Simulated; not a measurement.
Input and command of a calculation (plane waves; scalar-relativistic PAW potentials unless the input names others):

```yaml
crystal:
  lattice:
    - [0.0, -2.189864095, -2.189864095]
    - [0.0, 2.189864095, -2.189864095]
    - [4.37972819, 0.0, 0.0]
  atoms:
    - { symbol: Si, position: [0.4903713928, 0.4903713928, 0.5], spin: 2.0 }
    - { symbol: Si, position: [0.0096286072, 0.0096286072, 0.0] }
    - { symbol: C, position: [1.0342487007, 0.4657512993, 0.25] }
    - { symbol: C, position: [0.4657512993, 0.0342487007, 0.75] }
basis:
  ecutwfc: 420
kpoints:
  mp_grid: { grid: [10, 10, 6] }
hamiltonian:
  xc: pbe
scf:
  occupations: { method: gaussian, width: 0.05 }
  max_iter: 60
output:
  forces: true
  eigenvalues: true
  stress: true
```

```bash
dft run input.yaml --threads 2 --pin off --max-ram 5120MiB --backend cpu --events-out ev --progress --plain --runs-dir out
```

Problem. What is wrong with this input?

Solution. The program refuses it, because of a moment without spin polarisation (crystal.atoms[0].spin: not typed → 2.0). Without that key it is accepted.

Abridged log:
```
Error: inconsistent input (magnetization.spin_polarized): false but per-atom `spin:`, `per_species`, `initial_magnetization`, `magnetic_field`, or `spin_locking` is set
```